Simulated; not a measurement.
Write the native input for the program that does the following.

| Quantity | Value |
| --- | --- |
| Task | relaxation of cell and atoms |
| Functional | PBE |
| Potentials or basis | built-in PAW |
| Cutoff | 420 eV (not typed: the program's choice for these potentials) |
| k mesh | 9 × 9 × 9 |
| Occupations | fermi-dirac, width 0.05 eV |
| Spin | no spin polarisation |
| Target pressure | 2 GPa |
| Target pressure (GPa) | 2 |

AlIr:

```
Ir Al
1.0
     2.99455    0.00000    0.00000
     0.00000    2.99455    0.00000
     0.00000    0.00000    2.99455
Ir Al
1 1
Direct
  0.50000 0.50000 0.50000
  0.00000 0.00000 0.00000
```

The cell comes from a database or a generator and needn't be the stable form of this composition.

One way to write it, as run:

input.yaml

```yaml
crystal:
  lattice:
    - [2.99455485, 0.0, 0.0]
    - [0.0, 2.99455485, 0.0]
    - [0.0, 0.0, 2.99455485]
  atoms:
    - { symbol: Ir, position: [0.5, 0.5, 0.5] }
    - { symbol: Al, position: [0.0, 0.0, 0.0] }
hamiltonian:
  xc: pbe
  pseudopotentials: { kind: paw }
kpoints:
  mp_grid: { grid: [9, 9, 9] }
scf:
  occupations: { method: fermi_dirac, width: 0.05 }
output:
  forces: true
  stress: true
  eigenvalues: true
  write_density: true
  write_potential: true
  elf: true
  volumetric_format: npy
relax:
  f_tol: 0.01
  max_steps: 40
  cell: { stress_tol: 0.05, p_target: 2.0 }
```

Potentials or basis: built-in PAW.

Launch:

```bash
$ dft run input.yaml --threads 2 --pin off --max-ram 5632MiB --backend cpu --events-out ev --progress --plain --runs-dir out
```

Results of the run:

```json
{"Relaxed volume": "13.59 Å³/atom", "Relaxed cell": "a = 3.007 Å, b = 3.007 Å, c = 3.007 Å, α = 90.00°, β = 90.00°, γ = 90.00°", "Space group after relaxing (to 0.05 Å)": "Pm-3m (No. 221)", "Energy change on relaxing (the enthalpy is what falls)": "-3.4 meV/atom", "Ionic steps": "4", "Pressure after relaxing": "2.0 GPa", "Band gap on the k mesh": "none (metal or under the smearing width)"}
```

Caveat: the plane-wave basis is chosen anew once the cell has moved, so the energies of steps on either side of that aren't comparable.

Run time: 2 s on 2 threads of Arm Neoverse V2, with other jobs on the host, peak memory 0.29 GiB.
